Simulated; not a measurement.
## Be2C: frozen-core PAW against all-electron methods

```
Be C
1.0
     0.04330    2.18665    2.18665
     2.18665    0.04330    2.18665
     2.18665    2.18665    0.04330
Be C
2 1
Direct
  0.25000 0.25000 0.25000
  0.75000 0.75000 0.75000
  0.00000 0.00000 0.00000
```

Atoms are numbered in the order listed.

The cell comes from COD entry 9009053, which wasn't checked; take it as a given geometry. The listed cell was then made from it by scaling, straining or moving an atom.

Levels of theory: DFT, LDA, PAW with the program's default frozen-core files, scalar-relativistic; DFT, LDA, all-electron PAW with datasets made for the crystal, scalar-relativistic; DFT, LDA, all-electron LAPW, scalar-relativistic.

For PAW: a Γ-centred 14×14×14 k mesh, Fermi–Dirac smearing of 0.08 eV, cutoff 420 eV, no spin polarisation; the PAW files were made with PBE, and the program remakes their frozen cores for this functional. The crystal-made all-electron datasets (AE datasets) take a cutoff of 340 eV at this cell. LAPW targets a basis error of 0.5 meV/atom. The runs share mesh, smearing and spin set-up. Plane-wave (PAW) pressures include the program's estimate of the Pulay term.

Stress and pressure are positive in compression.

The change that made this cell: equal xy, yz and zx engineering shear strains of +2 %.

```tsv
quantity	PAW	AE datasets	LAPW
pressure (GPa)	-8.39	-8.51	-8.51
stress yz (GPa)	-3.93	-3.93	-3.93
stress xz (GPa)	-3.93	-3.93	-3.93
stress xy (GPa)	-3.93	-3.93	-3.93
force on Be1, x (eV/Å)	0.057	0.057	0.057
band gap (eV)	1.118	1.116	1.116
largest principal field gradient Vzz at Be1 (10²¹ V/m²)	0.08	0.08	–
largest principal field gradient Vzz at C3 (10²¹ V/m²)	0.50	0.50	–
```

PAW's pressure differs from the LAPW value by +0.12 GPa. Datasets made for the crystal and LAPW share parts of one code, so their agreement isn't an independent check.

Time and hardware: 3 timed runs behind this (inputs of 3 atoms) took 5.5 to 29 s of wall time each, on one thread of Arm Neoverse V1. Launch command: `dft run input.yaml --threads 1 --pin off --max-ram 4096MiB --backend cpu --events-out ev --progress --plain --runs-dir out`. The hosts were shared, and the program was a development build.
